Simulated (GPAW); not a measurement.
Runs of GPAW 26.7.0 on CoO. It takes space group Fm-3m (No. 225, cubic). Conventional cell: a = 4.263 Å, b = 4.263 Å, c = 4.263 Å, α = 90.00°, β = 90.00°, γ = 90.00°. Co (site symmetry m-3m) is surrounded by 6 O at 2.13 Å. O (site symmetry m-3m) has 6 Co at 2.13 Å as nearest neighbours. 

```csv
level,gap on the mesh (eV),pressure (GPa),moment (μB),relaxed volume (Å³/atom)
PBEsol+D3(BJ)+ATM,none,-0.1,2.93,(c)
PBEsol+D3(BJ),none,0.0,(a),8.95
PBEsol+D4,none,-0.1,2.74,9.02
PBEsol,none,0.3,2.76,(b)
PBEsol+D3,none,-0.1,2.93,9.60
```

Alike in all rows: task relaxation of cell and atoms; potentials or basis PAW data sets generated in the run's folder for this functional, pw; spin collinear, ferromagnetic start; cell relaxed; k mesh 9 × 9 × 9; cutoff (eV) 800; smearing fermi-dirac 0.05 eV.

**Question.** Estimate the missing entries.

**Answer.** (a) 2.73; (b) 9.09; (c) 9.61.

Caveats: each step starts from the last one's moments, so a moment once lost doesn't come back; the real-space grid changes only in steps as the cell moves; a cell with one magnetic atom can't hold antiferromagnetic order, which such compounds often take; semilocal functionals often make such compounds metallic where correlation or magnetic order opens a gap, which also shifts bond lengths; pairwise dispersion overbinds metals, which lowers pressure and volume (some runs).

A gap of «none» marks a metal or a gap under the smearing width.

Time and hardware: 5 timed runs behind this (inputs of 2 atoms) took 73 s to 3.2 min of wall time each (median 2.1 min), on one thread of Arm Neoverse V1. For example: PBEsol cell relaxation, 73 s; PBEsol+D3 cell relaxation, 1.9 min; PBEsol+D3(BJ) cell relaxation, 3.1 min; PBEsol+D4 cell relaxation, 3.2 min. This isn't a like-for-like benchmark. The hosts were shared with other jobs.
